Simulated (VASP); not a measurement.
Input of a VASP 6.6.1 run:

INCAR

```
SYSTEM = K2S
PREC = Accurate ; ENCUT = 520
EDIFF = 1E-6 ; ISMEAR = 0
SIGMA = 0.05 ; LREAL = .FALSE.
LASPH = .TRUE. ; NELM = 80
ALGO = Normal ; ISIF = 2
LWAVE = .FALSE. ; LCHARG = .TRUE.
LDIPOL = .TRUE. ; IDIPOL = 3
DIPOL = 0.5 0.5 0.487 ; GGA = PE
LELF = .TRUE. ; LVHAR = .TRUE.
LVACPOTAV = .TRUE.
```

File KPOINTS:

```
Automatic mesh
0
G
  5 5 1
  0 0 0
```

The input POSCAR:

```
K2S
1.0
    5.2262262197      0.0000000000      0.0000000000
    0.0000000000      5.2262262197      0.0000000000
    0.0000000000      0.0000000000     24.2387500000
K S
6 3
Direct
    0.5000000000      0.0000000000      0.3094218968
    0.0000000000      0.5000000000      0.3094218968
    0.0000000000      0.5000000000      0.4618843794
    0.5000000000      0.0000000000      0.4618843794
    0.5000000000      0.0000000000      0.6143468619
    0.0000000000      0.5000000000      0.6143468619
    0.5000000000      0.5000000000      0.3856531381
    0.0000000000      0.0000000000      0.5381156206
    0.5000000000      0.5000000000      0.6905781032
```

Potentials or basis: VASP PAW PBE potentials, release 64 (K_sv, S).

The run is started by

```bash
$ cat potpaw_PBE.64/K_sv/POTCAR potpaw_PBE.64/S/POTCAR > POTCAR
$ mpirun -np 1 vasp_std > vasp.out
```

Q: What does it give for the work function of the upper face?

A: 6.85 eV.

Q: Estimate the work function of the lower face.

A: 2.62 eV.

Q: Predict the band gap on the k mesh.

A: None (metal or under the smearing width).

Q: Predict the largest force.

A: 0.784 eV/Å.

Forces on the atoms (eV/Å):
```
K    0.000  0.000  0.107
K    0.000  0.000  0.107
K    0.000  0.000  0.287
K    0.000  0.000  0.287
K    0.000  0.000  0.585
K    0.000  0.000  0.585
S    0.000  0.000 -0.613
S    0.000  0.000 -0.560
S    0.000  0.000 -0.784
```

Run time: the VASP run behind this took 6.6 min of wall time on one MPI rank of Intel Xeon Platinum 8259CL (Skylake/Cascade Lake). The host was shared with other jobs.
